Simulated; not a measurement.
## Density of states of YPt3

Space group Pm-3m (No. 221). a = 4.076 Å, b = 4.076 Å, c = 4.076 Å, α = 90.00°, β = 90.00°, γ = 90.00°
```
atom  site  symmetry       x       y       z
   Y    1a      m-3m  0.0000  0.0000  0.0000
  Pt    3c    4/mm.m  0.0000  0.5000  0.5000
```

The runs use the primitive cell with vectors (4.076, 0.000, 0.000), (0.000, 4.076, 0.000), (0.000, 0.000, 4.076) Å, to which the k mesh refers.

The cell is COD entry 1538851, as deposited and not checked against the literature; nothing was relaxed.

Spin polarisation is left out, and whether a magnetic state lies lower isn't shown here.

Spin–orbit coupling is left out, though it moves levels of the heavy atoms by tenths of an eV or more.

The calculation used DFT, PBEsol, all-electron LAPW, scalar-relativistic.

Settings: a Γ-centred 8×8×8 k mesh, Fermi–Dirac smearing of 0.08 eV, basis error target 0.5 meV/atom, no spin polarisation.

States per eV and cell, averaged over 0.6 eV, from -8.2 to 5.4 eV, with energies (bin centres) from the Fermi level; empty bins are left out. The partial columns, the largest 3 alone, are projections on Löwdin-orthogonalised atomic shells (those that the program's projection atoms carry: the occupied ones and, for some elements, an empty d or f shell; other empty shells have no column), summed over atoms of an element. Weights on diffuse s and p shells depend on that basis and aren't pure angular character.

| E (eV) | total | Pt 5d | Y 4d | Pt 6s |
| --- | --- | --- | --- | --- |
| -8.0 | 0.14 | 0.00 | 0.00 | 0.09 |
| -7.4 | 0.32 | 0.02 | 0.00 | 0.20 |
| -6.8 | 0.53 | 0.06 | 0.02 | 0.34 |
| -6.2 | 1.40 | 0.42 | 0.12 | 0.72 |
| -5.6 | 2.05 | 1.11 | 0.30 | 0.57 |
| -5.0 | 6.11 | 4.36 | 0.69 | 0.77 |
| -4.4 | 6.26 | 5.43 | 0.37 | 0.21 |
| -3.8 | 5.57 | 5.01 | 0.30 | 0.11 |
| -3.2 | 5.84 | 5.12 | 0.31 | 0.26 |
| -2.6 | 7.97 | 7.02 | 0.45 | 0.32 |
| -2.0 | 7.77 | 6.95 | 0.42 | 0.24 |
| -1.4 | 4.87 | 4.37 | 0.21 | 0.13 |
| -0.8 | 3.54 | 2.68 | 0.37 | 0.15 |
| -0.2 | 3.42 | 2.60 | 0.32 | 0.15 |
| 0.4 | 0.68 | 0.41 | 0.08 | 0.05 |
| 1.0 | 0.13 | 0.03 | 0.03 | 0.02 |
| 1.6 | 1.13 | 0.42 | 0.12 | 0.39 |
| 2.2 | 3.49 | 1.08 | 1.16 | 0.81 |
| 2.8 | 3.91 | 0.98 | 2.16 | 0.32 |
| 3.4 | 2.68 | 0.51 | 1.90 | 0.06 |
| 4.0 | 1.10 | 0.18 | 0.79 | 0.04 |
| 4.6 | 1.54 | 0.14 | 1.07 | 0.07 |
| 5.2 | 1.70 | 0.13 | 1.08 | 0.10 |

Q: Which of the resolved shells contributes most within 0.3 eV of the Fermi level?

A: Pt 5d, with 75 % of all states there; Y 4d follows with 9 %.

Q: Where is the centre of the filled Pt 5d states between -14 eV and the top of the filled states?

A: -2.95 eV from the Fermi level.

Timing: the run behind this (4 atoms in its input) took 3.3 min on one thread of Arm Neoverse V1, with a peak memory of 0.78 GiB. Launch command: `dft run input.yaml --threads 1 --pin off --max-ram 4096MiB --backend cpu --events-out ev --progress --plain --runs-dir out`. The host was shared, so the time is rough. The program was a development build.
